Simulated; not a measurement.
**NiS under changes of volume**

One of the cells (13.562 Å³/atom); the others are scaled copies at fixed shape and fractional positions:

```
CELL_PARAMETERS angstrom
3.42500 0.00000 0.00000
-1.71250 2.96614 0.00000
0.00000 0.00000 5.34000
ATOMIC_POSITIONS crystal
Ni 0.00000 0.00000 0.50000
Ni 0.00000 0.00000 0.00000
S 0.66667 0.33333 0.75000
S 0.33333 0.66667 0.25000
```

| Quantity | Value |
| --- | --- |
| Program | unnamed code |
| Functional | PBEsol |
| Potentials or basis | built-in PAW |
| Cutoff | 420 eV (not typed: the program's choice for these potentials) |
| k mesh | 9 × 9 × 5 |
| Occupations | fermi-dirac, width 0.05 eV |
| Spin | collinear spin, ferromagnetic start |
| Starting moments | [1.0, 1.0, 0.0, 0.0] μB |

| volume (Å³/atom) | energy over the lowest point (meV/atom) | pressure (GPa) |
| --- | --- | --- |
| 12.749 | 0.00 | 0.1 |
| 13.020 | 2.67 | -3.1 |
| 13.291 | 10.42 | -6.0 |
| 13.562 | 22.68 | -8.5 |
| 13.834 | 38.94 | -10.7 |
| 14.105 | 58.73 | -12.6 |
| 14.376 | ? | ? |

Q: What does the run at 14.376 Å³/atom give?

A: Energy over the lowest point 81.66 meV/atom; pressure -14.4 GPa.

Worked out: A Birch-Murnaghan fit of order 3 (a polynomial in V^(-2/3)) to the other rows has its minimum at 12.75 Å³/atom with B0 = V·E''(V) = 159 GPa and B' = 4.7 at fixed shape and positions, which overstates the stiffness. It gives 81.62 meV/atom at 14.376 Å³/atom, against the run's 81.66, and -dE/dV = -14.4 GPa, against -14.4.

Energies are extrapolated to zero smearing.

Caveats: the PAW data sets come from PBE, with cores solved anew for the run's functional, which leaves a small shift of forces and pressure; the starting moments weren't kept.

Time and hardware: 7 timed runs behind this (PBEsol single point; inputs of 4 atoms) took 5.8 to 7.9 s of wall time each (median 6.2 s), on one thread of Intel Xeon at 2.3 GHz. Launch command: `dft run input.yaml --threads 1 --pin off --max-ram 3584MiB --backend cpu --events-out ev --progress --plain --runs-dir out`. The hosts were shared with other jobs. The program was a development build.
